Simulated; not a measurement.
Input and command of a calculation (plane waves; scalar-relativistic PAW potentials unless the input names others):

```yaml
crystal:
  lattice:
    - [-1.9208007513, 1.9208007513, 5.4142063723]
    - [1.9208007513, -1.9208007513, 5.4142063723]
    - [1.9208007513, 1.9208007513, -5.4142063723]
  atoms:
    - { symbol: Ca, position: [0.0, 0.0, 0.0] }
    - { symbol: Fe, position: [0.75, 0.25, 0.5] }
    - { symbol: Fe, position: [0.25, 0.75, 0.5] }
    - { symbol: P, position: [0.3505317736, 0.3505317736, 0.0] }
    - { symbol: P, position: [0.6494682264, 0.6494682264, 0.0] }
basis:
  ecutwfc: 420
kpoints:
  mp_grid: { grid: [14, 14, 14] }
hamiltonian:
  xc: pbe
scf:
  occupations: { method: gaussian, width: 0.1 }
  max_iter: 1
output:
  forces: true
  eigenvalues: true
  stress: true
```

```bash
dft run input.yaml --threads 2 --pin off --max-ram 5120MiB --backend cpu --events-out ev --progress --plain --runs-dir out
```

Abridged log:
```
Pseudopotentials: kind: paw
Pseudopotential: Ca, paw, valence charge 10, recommended cutoff 420 eV (normal)
Pseudopotential: Fe, paw, valence charge 16, recommended cutoff 420 eV (normal)
Pseudopotential: P, paw, valence charge 5, recommended cutoff 420 eV (normal)
Functional definition: PBE
Crystal: 5 atoms, lattice volume = 79.902 Å³
Basis set: ecut = 420 eV, 1567 PW (Γ), FFT grids on a1+a3, a2+a3, a3, exchange–correlation on 54×54×90 points (8 copies of the dense FFT grid, shifted against one another)
Bands: 32, of which v1, the nominal top of the filled ones, is band 26 counted from 1 (25 counted from 0)
Symmetry: 16 space group operations
Space group: I4/mmm (ITA 139), of the structure as read, at distance tolerance 4.3e-5 Å
k-points: 244 of 2744
Initial density: superposition of atomic densities (neutral atoms: chi_scale 0, normalization atom), corrected by the library's trained network
Initial wavefunctions: pseudopotential atomic-orbital guess
Functional: x = pbe(κ = 0.804, μ = 0.21951497), c = pbe(β = 0.06672455)
SCF iter   1: F=—  HF=-12293.397984 eV  |F-HF|=—  |Δ(HF+E_count)|=         —  Δρ=3.20e-3  dr2=9.70e-3  ethr=1.77e-3  ⟨swp⟩=5.7  Hψ=85471  notcnv=0
```

Find the fault.

The fault is too few SCF iterations (scf.max_iter: not typed → 1, the first being the value of the sound run). Setting it back cures it. The log, from which this was withheld above, says: «Error: did not converge after 1 iterations: dr2 = 9.70e-3 (threshold 1.00e-7), under the density mixer `msr1`, which `scf.mixing.algorithm: auto` chose by the deck's other keys (type `scf.mixing.algorithm: msr1` to keep it); raise `scf.max_iter`, which need not help a stalled SCF, or adjust the mixing (`scf.mixing`) or, under a smearing, its width (`scf.occupations.width` …» The run stopped without converging. A reference run on usual settings, whose relaxation ended at this geometry, converged, and the end of its own relaxation has pressure -4.89 GPa, largest force 0.004 eV/Å, no gap on the mesh (its cell was held, or driven to that pressure on purpose).

The run took 9 s on 2 threads of Arm Neoverse V1 (shared host), peak memory 0.65 GiB.